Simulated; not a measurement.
Input and command of a calculation (plane waves; scalar-relativistic PAW potentials unless the input names others):

```yaml
crystal:
  lattice:
    - [0.0, 2.76935, 2.94065]
    - [2.76935, 0.0, 2.94065]
    - [2.76935, 2.76935, 0.0]
  atoms:
    - { symbol: In, position: [0.0, 0.0, 0.0] }
    - { symbol: P, position: [0.5, 0.5, 0.5] }
basis:
  ecutwfc: 420
kpoints:
  mp_grid: { grid: [14, 14, 14] }
hamiltonian:
  xcs: pbesol
scf:
  occupations: { method: gaussian, width: 0.15 }
  max_iter: 80
output:
  forces: true
  eigenvalues: true
  stress: true
```

```bash
dft run input.yaml --threads 1 --pin off --max-ram 2560MiB --backend cpu --events-out ev --progress --plain --runs-dir out
```

Q: What is wrong with this input?

A: The program refuses it, because of a misspelt key (the key hamiltonian.xc typed as xcs). With the key spelt rightly it is accepted.

Abridged log:
```
Error: YAML parse error: error: line 14 column 3: unknown field `xcs`, expected one of xc, dispersion, noncollinear_xc, pseudopotentials, hubbard, deformation_potential_offset, integrals
  --> <input>:14:3
   |
12 |   mp_grid: { grid: [14, 14, 14] }
13 | hamiltonian:
14 |   xcs: pbesol
   |   ^ unknown field `xcs`, expected one of xc, dispersion, noncollinear_xc, pseudopotentials, hubbard, deformation_potential_offset, integrals
15 | scf:
16 |   occupations: { method: gaussian, width: 0.15 }
   |
```